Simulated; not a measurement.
**Calculated ¹⁷O NMR of the central transition for ZnH4C2O6**

Cell: a Materials Project structure (computed, not necessarily an observed phase), atoms as given.

```cif
data_ZnH4C2O6
_symmetry_space_group_name_H-M 'C2/c'
_symmetry_Int_Tables_number 15
_cell_length_a 12.2313
_cell_length_b 5.5134
_cell_length_c 9.7807
_cell_angle_alpha 90.000
_cell_angle_beta 127.460
_cell_angle_gamma 90.000
loop_
_atom_site_label
_atom_site_type_symbol
_atom_site_symmetry_multiplicity
_atom_site_Wyckoff_symbol
_atom_site_fract_x
_atom_site_fract_y
_atom_site_fract_z
Zn Zn 4 e 0.5000 0.0733 0.2500
H3 H 8 f 0.7590 0.1144 0.3491
H5 H 8 f 0.6564 0.1490 0.1430
C C 8 f 0.4489 0.5744 0.1495
O15 O 8 f 0.3297 0.9377 0.7588
O16 O 8 f 0.4095 0.3700 0.0743
O21 O 8 f 0.5880 0.7786 0.4249
```

One atom of each set is listed; the run and its k-mesh use a cell of 26 atoms with edges of 6.71, 6.71, 9.78 Å.

All values are calculated (DFT, r2SCAN, plane waves and PAW, scalar-relativistic, 500 eV cutoff, Γ-centred 6×6×4 k-points, Fermi–Dirac smearing 0.05 eV), not measured.

¹⁷O has I = 5/2 and Q = -25.58 mb (Pyykkö 2018); at 23.5 T its Larmor frequency is ν₀ = 135.7 MHz. Only the quadrupole interaction is simulated: positions count from each site's isotropic chemical shift, and J coupling is left out, as are shift anisotropy and dipolar coupling, which fast spinning averages.

(1) What does the ¹⁷O spectrum (fast magic-angle spinning) show for each site?

Results:

(1) 

```tsv
site	first shell	C_Q (MHz)	η	P_Q (MHz)	δ_QIS (ppm)	breadth (kHz)
O15	2 H at 0.99 Å, 1 Zn at 2.14 Å	8.27	0.75	9.00	-26.4	8.19
O16	1 C at 1.27 Å, 1 Zn at 2.13 Å; also 1 H at 1.82 Å	6.60	0.80	7.28	-17.3	5.31
O21	1 C at 1.27 Å, 1 Zn at 2.12 Å; also 1 H at 1.80 Å	6.69	0.81	7.38	-17.7	5.45
```

δ_QIS = −(ν_Q²/30ν₀²)[I(I+1) − 3/4](1 + η²/3) × 10⁶ ppm with ν_Q = 3|C_Q|/[2I(2I−1)]; it falls as 1/B₀² in ppm, and the breadth as 1/B₀ in kHz.

At this cell the principal stresses reach 7 GPa in size with r2SCAN, which can matter for small gradients. The largest force is 0.8 eV/Å, so the atoms aren't at the calculated equilibrium and relaxing them would move these values.

Hardware: 1 thread of Arm Neoverse V2 (aarch64; 8 cores open to the job, memory cap 2.5 GiB, no GPU), a shared host with a load of 0.5 a core. Wall time 3.1 min, CPU time 3.1 min, peak memory 1.7 GiB.
